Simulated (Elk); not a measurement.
The system is BAs.

```
As B
1.0
     0.00000    2.38850    2.38850
     2.38850    0.00000    2.38850
     2.38850    2.38850    0.00000
As B
1 1
Direct
  0.75000 0.75000 0.75000
  0.00000 0.00000 0.00000
```

Base run:

* Program: Elk 11.2.3 (patched build)
* Functional: LDA
* Potentials or basis: APW+lo
* rgkmax: 8
* k mesh: 10 × 10 × 10
* Occupations: fermi-dirac, width 0.05 eV
* Spin: spin-orbit coupling, no magnetisation

Its results: band gap on the k mesh 1.06 eV, indirect (least direct gap 3.05 eV).

Q: The run is repeated on the same cell with these changes: spin from spin-orbit coupling, no magnetisation to no spin polarisation. What comes out?

A: Band gap on the k mesh 1.13 eV, indirect (least direct gap 3.26 eV).

Spin-orbit coupling splits the band edges, which narrows the gap.

Caveats: spin-orbit coupling enters by a second variation, which tends to give splittings of heavy p shells too low and no reliable volumes (some runs).

Not every run made on this cell is shown here.

Wall times with 2 atoms in the input: LDA band structure, 15 s; LDA band structure with spin-orbit coupling, 81 s. They ran on 4 threads of Arm Neoverse V2. Launch command: `OMP_NUM_THREADS=4 elk`. The times give a sense of scale, and aren't a controlled comparison. The hosts were shared with other jobs.
